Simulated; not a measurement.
**From band curvature to drive current**

Plane-wave DFT, r2SCAN, scalar-relativistic PAW potentials, cutoff 500 eV, no spin-orbit coupling; no spin polarisation. Relaxed crystals whose conduction band edge is a single valley at Γ; masses by central differences along the Cartesian axes of the standard setting.

| crystal | gap (eV) | gap kind | m_x | m_y | m_z (mₑ) |
| --- | --- | --- | --- | --- | --- |
| ZnS (F-43m) | 2.70 | direct | 0.194 | 0.194 | 0.194 |
| CdTe (F-43m) | 1.17 | direct | 0.0908 | 0.0908 | 0.0908 |
| SiS₂ (I-42d) | 3.53 | indirect | 0.611 | 0.611 | 0.383 |
| CdS (P6_3mc) | 1.63 | direct | 0.161 | 0.161 | 0.15 |
| InP (F-43m) | 1.03 | direct | 0.0745 | 0.0745 | 0.0745 |
| TiO₂ (P4_2/mnm) | 2.22 | direct | 1.18 | 1.18 | 0.585 |

Take a film 3 nm thick, normal along z, current along x, at 300 K. Work out the injection velocity, the density-of-states capacitance and the confinement shift.

For a non-degenerate gas v_T = √(2k_BT/πm_x) = 5.38×10⁶ cm/s ÷ √(m_x/mₑ); one valley with both spins has C_Q = e²√(m_x m_y)/πħ² = 66.9 μF/cm² × √(m_x m_y)/mₑ; hard walls lift the first subband by ħ²π²/(2m_z t²) = 376 meV nm² ÷ (t² m_z/mₑ).
| crystal | v_T (10⁷ cm/s) | C_Q (μF/cm²) | shift (meV) |
| --- | --- | --- | --- |
| ZnS (F-43m) | 1.22 | 13.0 | 215 |
| CdTe (F-43m) | 1.79 | 6.1 | 460 |
| SiS₂ (I-42d) | 0.69 | 40.9 | 109 |
| CdS (P6_3mc) | 1.34 | 10.8 | 279 |
| InP (F-43m) | 1.97 | 5.0 | 561 |
| TiO₂ (P4_2/mnm) | 0.50 | 78.9 | 71 |

With a gate oxide of 1 nm equivalent thickness (3.45 μF/cm²), which gives the most current per gate overdrive in the ballistic limit?

The gate capacitance is the series value C_G = 1/(1/C_ox + 1/C_Q), and the current goes as C_G v_T: InP (F-43m) 1.00, CdTe (F-43m) 0.98, CdS (P6_3mc) 0.87, ZnS (F-43m) 0.83, SiS₂ (I-42d) 0.54, TiO₂ (P4_2/mnm) 0.41 (relative). For an isotropic mass C_G v_T peaks where C_Q = C_ox, at about 0.05 mₑ. This measure doesn't part those within 10 % of the top value: InP (F-43m), CdTe (F-43m). C_Q is the degenerate value and v_T the non-degenerate one; at high drain bias only forward-going states fill, which halves C_Q, while degeneracy raises the velocity, so values within about 10 % of each other aren't ranked. Scattering and the charge centroid are left out, and so are side valleys, which confinement lifts less and can make the lowest. Members with gaps over 3 eV here are hard to dope and contact. In oxides whose conduction band is of d states, electrons tend to self-trap as polarons, and the band mass says little. Where the shift is over a third of the gap (CdTe (F-43m), InP (F-43m)) the band isn't parabolic that far up, so the true shift is smaller and the mass larger. Semilocal functionals give gaps too small and so, as a rule, masses too light.

Spin-orbit coupling, left out, matters for the members with heavy elements.

Cost: about 11 core-minutes for the runs cited, on AMD EPYC 7R43 (Zen 3), Arm Neoverse V1, Intel Xeon Processor @ 2.50GHz (Skylake/Cascade Lake) and other processors (shared hosts).